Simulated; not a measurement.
**Pressure coefficients of CsBr**

```yaml
crystal:
  lattice:
    - [0.00000, 3.66104, 3.66104]
    - [3.66104, 0.00000, 3.66104]
    - [3.66104, 3.66104, 0.00000]
  atoms:
    - { symbol: Cs, position: [0.00000, 0.00000, 0.00000] }
    - { symbol: Br, position: [0.50000, 0.50000, 0.50000] }
```

Structure from Materials Project entry mp-571222 (possibly hypothetical), not relaxed further.

No spin–orbit coupling, which matters for the heavy atoms here.

Level of theory: DFT, PBEsol, all-electron LAPW, scalar-relativistic.

Numerical set-up: a Γ-centred 6×6×6 k mesh, Fermi–Dirac smearing of 0.02 eV, basis error target 0.5 meV/atom, no spin polarisation.

The cell is scaled evenly with fractional coordinates held. Semilocal gaps are too small, but their slopes carry over better.

```tsv
V/V(cell)	P (GPa)	gap on the k mesh (eV)
0.9700	-0.26	4.284
1.0000	-0.57	4.216
1.0300	-0.83	4.152
1.0600	-1.03	4.093
```

From the rows at 0.9700 and 1.0300, what is the bulk modulus at the cell's volume?

B = −ΔP/Δln V = −[(-0.83) − (-0.26)]/0.06002 = 9.5 GPa. This is the modulus at -0.57 GPa, not at zero pressure.

What are the gap's volume deformation potential and pressure coefficient?

dEg/dln V = (4.152 − 4.284)/0.06002 = -2.20 eV, and dEg/dP = −(dEg/dln V)/B = 232 meV/GPa: pressure widens the gap.

Predict the row at V/V(cell) = 0.9405. How far is a linear estimate of P off?

P = 0.11 GPa, gap 4.355 eV. The linear estimate P(cell) − B ln(V/V(cell)) = 0.01 GPa misses by 0.10 GPa, since the modulus grows under compression.

Cost: 5 timed runs behind this (inputs of 2 atoms) needed 3.7 to 7.7 s of wall time each (median 3.9 s), on one thread (processor not recorded). The program was a development build.
